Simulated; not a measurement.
## CrNi (R-3m): the held moment from field and pressure

```
Cr Ni
1.0
     1.24449    0.71851    4.14780
    -1.24449    0.71851    4.14780
     0.00000   -1.43702    4.14780
Cr Ni
1 1
Cartesian
  0.0000 0.0000 0.0000
  0.0000 0.0000 6.2217
```

The geometry is a structure from the Materials Project, held fixed and not relaxed.

Functional, mesh and filling: r²SCAN, 15×15×15 k mesh, Fermi–Dirac smearing of 0.05 eV. PAW means the program on its default frozen-core files. Site moments are integrated in spheres about the atoms. Start moments (μB): Cr1 3, Ni2 1.5.

The free run ends with 0.70 μB per cell. Further runs hold the cell's moment M by two Fermi levels; B is half their difference over μB, positive where the field raises M. Some of them:

```json
{"M (μB/cell)": "0.17", "B (T)": "-195", "ΔF over the free run (meV/cell)": "5.8", "pressure (GPa)": "-5.4"}
{"M (μB/cell)": "0.35", "B (T)": "-268", "ΔF over the free run (meV/cell)": "3.3", "pressure (GPa)": "-5.3"}
{"M (μB/cell)": "0.77", "B (T)": "94", "ΔF over the free run (meV/cell)": "0.2", "pressure (GPa)": "-4.5"}
```

Task: Another run of the series gave B (T) = -114, ΔF over the free run (meV/cell) = 0.4, pressure (GPa) = -5.0. Which moment was held?
A. 0.49
B. 0.59
C. 0.94
D. 0.84

Result: B. M (μB/cell) = 0.59.

Task: Another run of the series gave B (T) = -203, ΔF over the free run (meV/cell) = 1.3, pressure (GPa) = -5.1. Which moment was held?
A. 0.94
B. 0.59
C. 0.84
D. 0.49

Result: D. M (μB/cell) = 0.49.

The whole series:

```csv
M (μB/cell),B (T),ΔF over the free run (meV/cell),pressure (GPa)
0.17,-195,5.8,-5.4
0.35,-268,3.3,-5.3
0.49,-203,1.3,-5.1
0.59,-114,0.4,-5.0
0.77,94,0.2,-4.5
0.84,198,0.8,-4.3
0.94,377,2.4,-4.0
```

The PAW files were made with PBE; the program remakes their cores once for the run's functional and then keeps them frozen. The runs typed with the search for lower states off end where their start leads. r²SCAN is known to give itinerant transition metals moments and polarisation energies that are too large. None of this fixes the real material's magnetic order: only patterns that fit the cell were computed, at zero temperature, with a functional that can overstate moments.

Timing: 8 timed runs behind this (inputs of 2 atoms) took 61 s to 2.3 min of wall time each (median 88 s), on one thread of Arm Neoverse V2. Launch command: `dft run input.yaml --threads 1 --pin off --max-ram 3072MiB --backend cpu --events-out ev --progress --plain --runs-dir out`. The hosts were shared with other jobs. The program was a development build.
